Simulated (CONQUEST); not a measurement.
Runs of CONQUEST 1.3 on RbAu. It takes space group Pm-3m (No. 221, cubic). The conventional cell has a = 4.098 Å, b = 4.098 Å, c = 4.098 Å, α = 90.00°, β = 90.00°, γ = 90.00°. Au (site symmetry m-3m) has 8 Rb at 3.55 Å as nearest neighbours. Rb (site symmetry m-3m) is surrounded by 8 Au at 3.55 Å. 

```tsv
task	level	potentials or basis	cell	k mesh	smearing	other keys	gap on the mesh (eV)	pressure (GPa)
single point	PBEsol	PseudoDojo NC LDA, DZP, grid cutoff 100 Ha	as given	6 × 6 × 6	fermi-dirac 0.1 eV	-	(a)	-0.8
density of states	OLYP	PseudoDojo NC PBE, DZP, grid cutoff 120 Ha	volume scaled by 0.88	5 × 5 × 5	fermi-dirac 0.027 eV	SC.AbsResidual = T	1.86	-
single point	PBEsol	PseudoDojo NC PBEsol, DZP, grid cutoff 80 Ha	edges of the box strained at random at fixed volume	5 × 5 × 5	fermi-dirac 0.05 eV	-	1.54	-0.6
density of states	PBEint	PseudoDojo NC PBEsol, DZP, grid cutoff 120 Ha	volume scaled by 1.08	6 × 6 × 6	fermi-dirac 0.027 eV	SC.MaxPulay = 8	(b)	-
density of states	RPBE	PseudoDojo NC PBE, DZP, grid cutoff 120 Ha	as given	6 × 6 × 6	fermi-dirac 0.027 eV	-	0.30	-
```

Alike in all rows: no spin polarisation.

Estimate the missing entries.

(a) none; (b) 0.36.

Caveats: the basis of atomic orbitals isn't converged, which shifts pressures, moduli and gaps; the potentials were made for another functional, which shifts forces and pressure (some runs); spin-orbit coupling is left out, which moves the levels of the heavy elements (some runs); an odd mesh through Γ misses points on the zone boundary, where band edges often lie (some runs).

A k mesh can miss the band edges, and the runs leave out spin-orbit coupling on Au, Rb.

Runs at the PBE level aren't shown here.

Timing: 5 timed runs behind this took 72 s to 1.9 min of wall time each (median 1.7 min), on one thread of Intel Xeon Platinum 8175M (Skylake/Cascade Lake). Launch command of the longest: `Conquest`. The hosts were shared with other jobs.
